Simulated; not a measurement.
# What is wrong with this input? (CaSn)

Someone meant to compute CaSn with PBE, plane waves and PAW and wrote this input.

```yaml
crystal:
  lattice:
    - [2.4137587036, -5.7536516561, 0.0]
    - [2.4137587036, 5.7536516561, 0.0]
    - [0.0, 0.0, 4.38320957]
  atoms:
    - { symbol: Ca, position: [0.1333139, 0.8666861, 0.25] }
    - { symbol: Ca, position: [0.8666861, 0.1333139, 0.75] }
    - { symbol: Sn, position: [0.4156536, 0.5843464, 0.25] }
    - { symbol: Sn, position: [0.5843464, 0.4156536, 0.75] }
basis:
  ecutwfc: 420
kpoints:
  mp_grid: { grid: [10, 10, 10] }
hamiltonian:
  xc: pbe
  hubbard: { sites: [{ species: Fe, l: d, u_eff: 4.0 }] }
scf:
  occupations: { method: gaussian, width: 0.1 }
output:
  forces: true
  stress: true
  eigenvalues: true
```

The program printed:

```text
Error: inconsistent input (hamiltonian.hubbard.sites[].species, crystal.atoms): hamiltonian.hubbard: Fe is not a species of this cell
```

Task: Which fault does the input hold?
A. One k-point for a metal
B. A functional's name that the program doesn't know
C. An atom listed twice
D. Plain mixing at a large step in a long cell
E. A Hubbard U on a species that isn't in the cell

Result: E. The entry names no atom of the cell. The cure is the entry removed.

The change to the input:

```diff
 hamiltonian:
-  hubbard: { sites: [{ species: Fe, l: d, u_eff: 4.0 }] }
```

With the mended input the run converges and gives a pressure of 0.47 GPa, a largest force of 0.172 eV/Å, no gap.